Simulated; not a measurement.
# CuPt (R-3m): further runs, part 2 of 2

## (3) Relaxation of cell and atoms, r2SCAN, target pressure 2 GPa, at which the enthalpy is minimised

The input, input.yaml:

```yaml
crystal:
  lattice:
    - [1.3622969706, 0.7865225227, 4.24445499]
    - [-1.3622969706, 0.7865225227, 4.24445499]
    - [0.0, -1.5730450454, 4.24445499]
  atoms:
    - { symbol: Pt, position: [0.5, 0.5, 0.5] }
    - { symbol: Cu, position: [0.0, 0.0, 0.0] }
hamiltonian:
  xc: r2scan
  pseudopotentials: { kind: paw }
kpoints:
  mp_grid: { grid: [11, 11, 11] }
scf:
  occupations: { method: fermi_dirac, width: 0.05 }
output:
  forces: true
  stress: true
  eigenvalues: true
relax:
  f_tol: 0.01
  max_steps: 40
  cell: { stress_tol: 0.05, p_target: 2.0 }
```

Potentials or basis: built-in PAW.

Launch:

```sh
$ dft run input.yaml --threads 2 --pin off --max-ram 5632MiB --backend cpu --events-out ev --progress --plain --runs-dir out
```

The log of the run:

```text
Warning: RAYON_NUM_THREADS=2 ignored (pool sized by the plan → 2); use --threads N
basis.fft_grid_basis auto: the FFT boxes are laid along the combinations [[1, 0, -1], [0, 1, -1], [0, 0, 1]] of the cell's own vectors, 2.725, 2.725 and 4.527 Å long. The dense box has 20×20×36 points. Along the cell's own vectors, as sized, it would have 36×36×36, 3.24 times as many. Of the 12 symmetry operations that the crystal satisfies within crystal.symmetry.tolerance (time reversal apart; of a slab, those that keep its plane) the dense box along the cell's own vectors carries 12, and the one as laid loses 8 of those. basis.fft_grid_basis: typed keeps the cell's own vectors: state it where this run's energies or levels are differenced outside the engine with another run's, or held beside a run that keeps those vectors.
Engine: dft, aarch64-unknown-linux-gnu
Pseudopotentials: kind: paw
Pseudopotential: Pt, paw, valence charge 18, recommended cutoff 500 eV (meta_gga), Pt.paw
Pseudopotential: Cu, paw, valence charge 19, recommended cutoff 500 eV (meta_gga), Cu.paw
Functional definition: r2SCAN
  parameter k0 = 0.174
  parameter k1 = 0.065
  parameter a1 = 4.9479
  exchange = r2scan_x(k0 = k0, k1 = k1, a1 = a1)
  correlation = r2scan_c
Crystal: 2 atoms, lattice volume = 27.287 Å³
Basis set: ecut = 500 eV, 675 PW (Γ), FFT grids on a1−a3, a2−a3, a3, exchange–correlation on 80×80×144 points (64 copies of the dense FFT grid, shifted against one another)
Bands: 23, of which v1, the nominal top of the filled ones, is band 19 counted from 1 (18 counted from 0)
Symmetry: 12 space group operations
Space group: R-3m (ITA 166), of the structure as read, at distance tolerance 3.0e-5 Å
k-points: 146 of 1331
Non-local potential: Pt, projectors of the file, l = 0: 3, l = 1: 2, l = 2: 2, l = 3: 1
Non-local potential: Cu, projectors of the file, l = 0: 3, l = 1: 2, l = 2: 3, l = 3: 1
PAW form: soft (Blöchl's): semilocal exchange-correlation on the pseudo side does not see the compensation charge
PAW frozen core: Pt, regenerated for the run's functional (the file was generated under x = pbe(κ = 0.804, μ = 0.2195149727645171), c = pbe(β = 0.06672455060314922))
PAW frozen core: Cu, regenerated for the run's functional (the file was generated under x = pbe(κ = 0.804, μ = 0.2195149727645171), c = pbe(β = 0.06672455060314922))
PAW one-centre angular grid: Pt, 590 points (default); XC on 160 Gauss nodes
PAW one-centre angular grid: Cu, 590 points (default); XC on 160 Gauss nodes
[... 74 lines left out ...]
SCF converged after 8 iterations
Free energy (F): -19168.401081 eV
Harris-Foulkes:  -19168.401081 eV  (|F-HF|=3.64e-12)
Internal energy: -19168.392666 eV  (E = F + TS)
E sigma→0 (E₀):  -19168.396874 eV
Entropy (-TS):   -0.008415 eV (-4.208 meV/atom)
Fermi energy:    19.908561 eV
--- Per-component energies (eV) ---
  E_band       = -514.506076
  E_kinetic    = 939.093525
  E_local      = -5640.574066  (includes V_loc(G=0)·N_el)
  E_nonlocal   = 601.340770
  E_hartree    = 2406.798459
  E_xc         = -334.196981
  E_vxc        = -462.440878  (∫ρ·V_xc dr)
  E_paw        = -11161.800973  (= ΣΔE_a)
  E_vpaw       = -795.974443  (= ΣTr[D̂ρ^β])
  E_aug_tail   = 0.000302  (compensation charges beyond the density's cutoff)
  E_vtau       = 30.451798  (kinetic-family band-sum trace: ∫τ·v_τ [+ j·A + Jᵃ·Aᵃ] dr)
  E_ewald      = -5978.521099
  E_core_change = -0.532602  (= ΣΔE_core)
  E_smearing   = -0.008415  (= −TS)
  E_closure    = -0.000000  (closes the sum)
  Σ components = -19168.401081   (vs F -19168.401081, Δ=0.00e0)
--- Forces (eV/Å), atoms counted from 1 ---
  atom   1  Pt     0.00000000     0.00000000     0.00000000
  atom   2  Cu     0.00000000     0.00000000    -0.00000000
  max |Σ_I F_I| component: 1.01e-28 eV/Å
--- Stress (GPa, compression-positive) ---
        1.992642       0.000000       0.000000
        0.000000       1.992642      -0.000000
        0.000000      -0.000000       1.990134
  P = ⅓ Tr σ = 1.9918 GPa (19.918 kbar)
--- Band table (eV; the first three rows and the last of 146) ---
  k-point 0: bands = ["-95.9591", "-80.3921", "-51.8262", "-51.7609", "-51.7609", "-33.9273", "-33.8316", "-33.8316", "9.9974", "13.5538", "16.1885", "16.1885", "17.0662", "17.0662", "17.3227", "18.1662", "18.1662", "19.6249", "19.6249", "20.0717", "26.3931", "36.1446", "39.2854"]
  k-point 1: bands = ["-95.9588", "-80.3894", "-51.8258", "-51.7640", "-51.7617", "-33.9223", "-33.8710", "-33.8412", "10.3113", "13.7691", "16.0274", "16.4003", "16.9149", "17.1242", "17.3732", "18.0747", "18.2031", "18.4316", "19.5360", "21.5235", "26.4808", "36.4537", "37.7176"]
  k-point 2: bands = ["-95.9580", "-80.3822", "-51.8247", "-51.7725", "-51.7638", "-33.9759", "-33.9089", "-33.8668", "11.1879", "14.3065", "15.7117", "16.3808", "16.9240", "17.3166", "17.4492", "17.5449", "17.9737", "18.3594", "19.2980", "23.1251", "26.9082", "33.8947", "37.5523"]
  k-point 145: bands = ["-95.9588", "-80.3894", "-51.8253", "-51.7640", "-51.7617", "-33.9252", "-33.8711", "-33.8413", "11.7090", "13.6386", "15.9691", "16.1874", "16.7181", "17.0765", "17.4701", "17.5515", "17.8940", "18.0265", "18.8943", "19.1468", "33.5514", "36.3135", "36.9905"]
--- Relaxed structure (5 steps of the walk, 5 accepted, 1 SCFs on fresh bases) ---
  F+E_penalty+E_count = -19168.40108138 eV   max|allowed force component| = 1.178e-28 eV/Å   (the final SCF, on the basis selected at the relaxed cell)
  cell:  # Å, volume = 26.9908 Å³
    - [1.3590631394082815, 0.7846554693830691, 4.218374643478903]
    - [-1.3590631394082815, 0.7846554693830691, 4.218374643478903]
    - [-2.6760717314154708e-18, -1.5693109387661381, 4.218374643478903]
  atoms:
    - { symbol: Pt, position: [0.5, 0.5, 0.5] }
    - { symbol: Cu, position: [-4.886869495105774e-36, 1.315300660492275e-35, 9.872126467305878e-36] }
```

It took 30 s on 2 threads of Arm Neoverse V2, shared host; peak memory 0.46 GiB.

Results:

```yaml
Free_energy: -19168.4011 eV
Relaxed_volume: 13.50 Å³/atom
Relaxed_cell: a = 4.501 Å, b = 4.501 Å, c = 4.501 Å, α = 35.15°, β = 35.15°, γ = 35.15°
Space_group_after_relaxing_to_0.05_Å: R-3m (No. 166)
Energy_change_on_relaxing_the_enthalpy_is_what_falls: +0.6 meV/atom
Ionic_steps: 6
Pressure_after_relaxing: 2.0 GPa
Band_gap_on_the_k_mesh: none (metal or under the smearing width)
```

The path:
| step | energy change (eV) | largest force (eV/Å) | volume (Å³) |
| --- | --- | --- | --- |
| 1 | 0.0000 | 0.0000 | 27.29 |
| 2 | 0.0031 | 0.0000 | 26.87 |
| 3 | 0.0011 | 0.0000 | 26.99 |
| 4 | 0.0011 | 0.0000 | 26.99 |
| 5 | 0.0011 | 0.0000 | 26.99 |
| 6 | 0.0013 | 0.0000 | 26.99 |

Final structure:
```cif
data_structure
_symmetry_space_group_name_H-M 'P 1'
_symmetry_Int_Tables_number 1
_cell_length_a 4.5008
_cell_length_b 4.5008
_cell_length_c 4.5008
_cell_angle_alpha 35.151
_cell_angle_beta 35.151
_cell_angle_gamma 35.151
_cell_volume 26.99
loop_
_atom_site_label
_atom_site_type_symbol
_atom_site_fract_x
_atom_site_fract_y
_atom_site_fract_z
_atom_site_occupancy
Pt1 Pt 0.50000 0.50000 0.50000 1
Cu1 Cu 0.00000 0.00000 0.00000 1
```

Caveat: the plane-wave basis is chosen anew once the cell has moved, so the energies of steps on either side of that aren't comparable; the PAW data sets come from PBE, with cores solved anew for the run's functional, which leaves a small shift of forces and pressure. The run has no spin-orbit coupling, so splittings on Pt are missing.

## (4) Relaxation of cell and atoms, r2SCAN, target pressure 5 GPa, at which the enthalpy is minimised

Edit input.yaml of step 3 so:

```diff
@@ -22,2 +22,2 @@
   max_steps: 40
-  cell: { stress_tol: 0.05, p_target: 2.0 }
+  cell: { stress_tol: 0.05, p_target: 5.0 }
```

Launch:

```sh
$ dft run input.yaml --threads 2 --pin off --max-ram 5632MiB --backend cpu --events-out ev --progress --plain --runs-dir out
```

Run time: 32 s. Hardware: 2 threads of Arm Neoverse V2, shared host; peak memory 0.46 GiB.

The run converged. Its results:

| Quantity | Value |
| --- | --- |
| Free energy | -19168.3937 eV |
| Relaxed volume | 13.32 Å³/atom |
| Relaxed cell | a = 4.480 Å, b = 4.480 Å, c = 4.480 Å, α = 35.17°, β = 35.17°, γ = 35.17° |
| Space group after relaxing (to 0.05 Å) | R-3m (No. 166) |
| Energy change on relaxing (the enthalpy is what falls) | +4.3 meV/atom |
| Ionic steps | 6 |
| Pressure after relaxing | 5.0 GPa |
| Band gap on the k mesh | none (metal or under the smearing width) |

The path:
| step | energy change (eV) | largest force (eV/Å) | volume (Å³) |
| --- | --- | --- | --- |
| 1 | 0.0000 | 0.0000 | 27.29 |
| 2 | 0.0212 | 0.0000 | 26.34 |
| 3 | 0.0079 | 0.0000 | 26.67 |
| 4 | 0.0082 | 0.0000 | 26.65 |
| 5 | 0.0084 | 0.0000 | 26.65 |
| 6 | 0.0087 | 0.0000 | 26.65 |

Final structure:
```xyz
2
Lattice="1.3536 0.7815 4.1986 -1.3536 0.7815 4.1986 0.0000 -1.5630 4.1986" Properties=species:S:1:pos:R:3 pbc="T T T"
Pt    0.0000    0.0000    6.2980
Cu    0.0000    0.0000    0.0000
```

Levels at points of the mesh, in eV from the Fermi level:
```csv
k point,band 15,band 16,band 17,band 18,band 19,band 20,band 21,band 22,band 23
"(0.00, 0.00, 0.00)",-2.63,-1.77,-1.77,-0.28,-0.28,0.13,6.59,16.22,19.42
```

Caveat: the plane-wave basis is chosen anew once the cell has moved, so the energies of steps on either side of that aren't comparable; the PAW data sets come from PBE, with cores solved anew for the run's functional, which leaves a small shift of forces and pressure. The run has no spin-orbit coupling, so splittings on Pt are missing.

## (5) Relaxation of cell and atoms, r2SCAN, target pressure 10 GPa, at which the enthalpy is minimised

Edit input.yaml of step 4 so:

```diff
@@ -22,2 +22,2 @@
   max_steps: 40
-  cell: { stress_tol: 0.05, p_target: 5.0 }
+  cell: { stress_tol: 0.05, p_target: 10.0 }
```

Launch:

```sh
$ dft run input.yaml --threads 2 --pin off --max-ram 5632MiB --backend cpu --events-out ev --progress --plain --runs-dir out
```

Run time: 32 s. Hardware: 2 threads of Arm Neoverse V2, shared host; peak memory 0.46 GiB.

The run converged. Its results:

```yaml
Free_energy: -19168.3697 eV
Relaxed_volume: 13.07 Å³/atom
Relaxed_cell: a = 4.449 Å, b = 4.449 Å, c = 4.449 Å, α = 35.20°, β = 35.20°, γ = 35.20°
Space_group_after_relaxing_to_0.05_Å: R-3m (No. 166)
Energy_change_on_relaxing_the_enthalpy_is_what_falls: +16.3 meV/atom
Ionic_steps: 6
Pressure_after_relaxing: 10.0 GPa
Band_gap_on_the_k_mesh: none (metal or under the smearing width)
```

Step by step:
```csv
step,energy change (eV),largest force (eV/Å),volume (Å³)
1,0.0000,0.0000,27.29
2,0.0895,0.0000,25.48
3,0.0283,0.0000,26.20
4,0.0315,0.0000,26.14
5,0.0321,0.0000,26.13
6,0.0326,0.0000,26.13
```

Final structure:
```
Pt Cu
1.0
     1.34526    0.77669    4.16859
    -1.34526    0.77669    4.16859
     0.00000   -1.55337    4.16859
Pt Cu
1 1
Direct
  0.50000 0.50000 0.50000
  0.00000 0.00000 0.00000
```

Levels at points of the mesh, in eV from the Fermi level:
| k point | band 15 | band 16 | band 17 | band 18 | band 19 | band 20 | band 21 | band 22 | band 23 |
| --- | --- | --- | --- | --- | --- | --- | --- | --- | --- |
| (0.00, 0.00, 0.00) | -2.71 | -1.82 | -1.82 | -0.28 | -0.28 | 0.08 | 6.76 | 16.20 | 19.48 |

Caveat: the plane-wave basis is chosen anew once the cell has moved, so the energies of steps on either side of that aren't comparable; the PAW data sets come from PBE, with cores solved anew for the run's functional, which leaves a small shift of forces and pressure.

## (6) Relaxation of cell and atoms, r2SCAN, target pressure 20 GPa, at which the enthalpy is minimised

Edit input.yaml of step 5 so:

```diff
@@ -19,2 +19,6 @@
   eigenvalues: true
+  write_density: true
+  write_potential: true
+  elf: true
+  volumetric_format: npy
 relax:
@@ -22,2 +26,2 @@
   max_steps: 40
-  cell: { stress_tol: 0.05, p_target: 10.0 }
+  cell: { stress_tol: 0.05, p_target: 20.0 }
```

Potentials or basis: built-in PAW.

Launch:

```sh
$ dft run input.yaml --threads 2 --pin off --max-ram 5632MiB --backend cpu --events-out ev --progress --plain --runs-dir out
```

The log of the run:

```text
Warning: RAYON_NUM_THREADS=2 ignored (pool sized by the plan → 2); use --threads N
basis.fft_grid_basis auto: the FFT boxes are laid along the combinations [[1, -1, 0], [0, 1, 0], [0, -1, 1]] of the cell's own vectors, 2.725, 4.527 and 2.725 Å long. The dense box has 20×36×20 points. Along the cell's own vectors, as sized, it would have 36×36×36, 3.24 times as many. Of the 12 symmetry operations that the crystal satisfies within crystal.symmetry.tolerance (time reversal apart; of a slab, those that keep its plane) the dense box along the cell's own vectors carries 12, and the one as laid loses 8 of those. basis.fft_grid_basis: typed keeps the cell's own vectors: state it where this run's energies or levels are differenced outside the engine with another run's, or held beside a run that keeps those vectors. Those combinations have planes normal to reciprocal vector 3, as the cell's own vectors have. Each planar average written beside output.write_density, output.write_potential has a row for each plane of the box: 20. The volumetric files lie along those combinations, not along the cell's own vectors: a cube or XSF file states them, and fields.json those of NumPy files.
[... 10 set-up lines as earlier in the session ...]
[... 127 lines left out ...]
  E_core_change = -0.532602  (= ΣΔE_core)
  E_smearing   = -0.008174  (= −TS)
  E_closure    = 0.000000  (closes the sum)
  Σ components = -19168.288491   (vs F -19168.288491, Δ=0.00e0)
--- Forces (eV/Å), atoms counted from 1 ---
  atom   1  Pt     0.00000000     0.00000000    -0.00000000
  atom   2  Cu     0.00000000     0.00000000    -0.00000000
  max |Σ_I F_I| component: 2.36e-28 eV/Å
--- Stress (GPa, compression-positive) ---
       19.955996       0.000000       0.000000
        0.000000      19.955996       0.000000
        0.000000       0.000000      19.957722
  P = ⅓ Tr σ = 19.9566 GPa (199.566 kbar)
--- Band table (eV; the first three rows and the last of 146) ---
  k-point 0: bands = ["-94.3473", "-78.7877", "-50.2236", "-50.1396", "-50.1396", "-32.3450", "-32.1852", "-32.1852", "11.1527", "14.7784", "17.6178", "17.6178", "18.5873", "18.5873", "18.8924", "19.8274", "19.8274", "21.4549", "21.4549", "21.7318", "28.7911", "37.8808", "41.3072"]
  k-point 1: bands = ["-94.3469", "-78.7840", "-50.2231", "-50.1437", "-50.1407", "-32.3387", "-32.2350", "-32.1972", "11.4865", "15.0095", "17.4382", "17.8493", "18.4141", "18.6513", "18.9470", "19.7215", "19.8687", "20.0883", "21.3540", "23.3806", "28.8690", "38.3243", "40.0320"]
  k-point 2: bands = ["-94.3458", "-78.7742", "-50.2216", "-50.1548", "-50.1435", "-32.3671", "-32.3216", "-32.2292", "12.4121", "15.5851", "17.0894", "17.8173", "18.4225", "18.8643", "19.0294", "19.1253", "19.6123", "20.0422", "21.0844", "25.1100", "29.2685", "36.1999", "39.6883"]
  k-point 145: bands = ["-94.3469", "-78.7841", "-50.2223", "-50.1437", "-50.1406", "-32.3433", "-32.2350", "-32.1973", "12.9461", "14.9884", "17.4068", "17.6186", "18.2100", "18.5995", "19.0462", "19.1371", "19.5032", "19.6527", "20.6263", "20.9063", "35.8319", "38.6368", "39.1493"]
--- Relaxed structure (6 steps of the walk, 6 accepted, 1 SCFs on fresh bases) ---
  F+E_penalty+E_count = -19168.28849052 eV   max|allowed force component| = 1.683e-29 eV/Å   (the final SCF, on the basis selected at the relaxed cell)
  cell:  # Å, volume = 25.2537 Å³
    - [1.3307337514837165, 0.7682994896388442, 4.116727927175139]
    - [-1.3307337514837165, 0.7682994896388442, 4.116727927175139]
    - [-1.6732344465375452e-17, -1.5365989792776884, 4.116727927175139]
  atoms:
    - { symbol: Pt, position: [0.5, 0.5, 0.5] }
    - { symbol: Cu, position: [-2.8065959660430797e-34, 2.1341211209443243e-34, 1.1651047942863849e-35] }
```

v_z.tsv:

```text
# z_ang	v_es[eV]	v_tot[eV]
# format = dft-planar-average/11
# xc	r2scan
# density_cutoff_ev	2000
# datasets	Pt=:simpson_from_first_knot:soft:shift=0	Cu=:simpson_from_first_knot:soft:shift=0
# lattice	1.330733751	0.768299490	4.116727927
# lattice	-1.330733751	0.768299490	4.116727927
# lattice	-0.000000000	-1.536598979	4.116727927
# sites	2
# site	78	-0.000000000	-0.000000000	6.175091891
# site	29	-0.000000000	-0.000000000	-0.000000000
0.000000	1.253176e1	-1.166801e0
0.219708	1.250060e1	-1.189240e0
0.439415	1.230502e1	-1.391074e0
0.659123	1.184615e1	-1.904504e0
0.878831	1.120715e1	-2.700136e0
1.098538	1.053196e1	-3.674843e0
[... 12 lines left out ...]
3.954738	1.230502e1	-1.391074e0
4.174446	1.250060e1	-1.189240e0
```

Run time: 41 s. Hardware: 2 threads of Arm Neoverse V2, shared host; peak memory 0.47 GiB.

Results:

| Quantity | Value |
| --- | --- |
| Free energy | -19168.2885 eV |
| Relaxed volume | 12.63 Å³/atom |
| Relaxed cell | a = 4.394 Å, b = 4.394 Å, c = 4.394 Å, α = 35.26°, β = 35.26°, γ = 35.26° |
| Space group after relaxing (to 0.05 Å) | R-3m (No. 166) |
| Energy change on relaxing (the enthalpy is what falls) | +56.9 meV/atom |
| Ionic steps | 7 |
| Pressure after relaxing | 20.0 GPa |
| Band gap on the k mesh | none (metal or under the smearing width) |

Step by step:
| step | energy change (eV) | largest force (eV/Å) | volume (Å³) |
| --- | --- | --- | --- |
| 1 | 0.0000 | 0.0000 | 27.29 |
| 2 | 0.3959 | 0.0000 | 23.80 |
| 3 | 0.0860 | 0.0000 | 25.49 |
| 4 | 0.1090 | 0.0000 | 25.29 |
| 5 | 0.1132 | 0.0000 | 25.25 |
| 6 | 0.1130 | 0.0000 | 25.25 |
| 7 | 0.1139 | 0.0000 | 25.25 |

Final structure:
```
Pt Cu
1.0
     1.33073    0.76830    4.11673
    -1.33073    0.76830    4.11673
     0.00000   -1.53660    4.11673
Pt Cu
1 1
Direct
  0.50000 0.50000 0.50000
  0.00000 0.00000 0.00000
```

Levels at points of the mesh, in eV from the Fermi level:
| k point | band 16 | band 17 | band 18 | band 19 | band 20 | band 21 | band 22 | band 23 |
| --- | --- | --- | --- | --- | --- | --- | --- | --- |
| (0.00, 0.00, 0.00) | -1.91 | -1.91 | -0.28 | -0.28 | 0.00 | 7.06 | 16.15 | 19.57 |

Caveat: the plane-wave basis is chosen anew once the cell has moved, so the energies of steps on either side of that aren't comparable; the PAW data sets come from PBE, with cores solved anew for the run's functional, which leaves a small shift of forces and pressure.

## (7) The runs side by side

| cell | target pressure (GPa) | gap on the mesh (eV) | pressure (GPa) |
| --- | --- | --- | --- |
| relaxed | 0 | none | 0.0 |
| relaxed to 2 GPa | 2 | none | 2.0 |
| relaxed to 5 GPa | 5 | none | 5.0 |
| relaxed to 10 GPa | 10 | none | 10.0 |
| relaxed to 20 GPa | 20 | none | 20.0 |

Alike in all rows: task relaxation of cell and atoms; level r2SCAN; potentials or basis built-in PAW; no spin polarisation; k mesh 11 × 11 × 11; cutoff (eV) 500; smearing fermi-dirac 0.05 eV.

Caveats: the plane-wave basis is chosen anew once the cell has moved, so the energies of steps on either side of that aren't comparable; the PAW data sets come from PBE, with cores solved anew for the run's functional, which leaves a small shift of forces and pressure.

Total energies depend on the potentials used, so only differences within one code and one set of settings carry meaning.
